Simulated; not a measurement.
Crystal: Al2O3.

```
CELL_PARAMETERS angstrom
2.39880 1.38495 4.46271
-2.39880 1.38495 4.46271
0.00000 -2.76990 4.46271
ATOMIC_POSITIONS crystal
Al 0.69320 0.69320 0.69320
Al 0.30680 0.30680 0.30680
Al 0.50000 0.50000 0.50000
Al 0.00000 0.00000 0.00000
O 0.10797 0.39604 0.72036
O 0.27964 0.89203 0.60396
O 0.60396 0.27964 0.89203
O 0.39604 0.72036 0.10797
O 0.72036 0.10797 0.39604
O 0.89203 0.60396 0.27964
```

Measurements of this composition are mostly on another form, of space group No. 167.

Base run:

- Program: an electronic-structure code
- Functional: LDA
- Potentials or basis: built-in PAW
- Cutoff: 420 eV
- Density cutoff: 1680 eV
- k mesh: 7 × 7 × 7
- Occupations: fermi-dirac, width 0.05 eV
- Spin: no spin polarisation

Its results: band gap on the k mesh 5.98 eV, indirect (least direct gap 6.00 eV); pressure -3.9 GPa; largest force 0.070 eV/Å.

The run is repeated on the same cell with these changes: functional from LDA to PBEsol. What comes out?

Band gap on the k mesh 5.96 eV, indirect (least direct gap 5.98 eV); pressure 2.8 GPa; largest force 0.151 eV/Å.

PBEsol binds less tightly than LDA, so the same cell stands under more pressure.

Caveats: the PAW data sets come from PBE, with cores solved anew for the run's functional, which leaves a small shift of forces and pressure.

Not every run made on this cell is shown here.

Wall-clock times with 10 atoms in the input: LDA band structure, 5.3 s on 4 threads of Arm Neoverse V2; PBEsol band structure, 15 s on 4 threads of Intel Xeon at 2.5 GHz (Skylake/Cascade Lake). The times give a sense of scale, and aren't a controlled comparison. The hosts were shared with other jobs. The program was a development build.
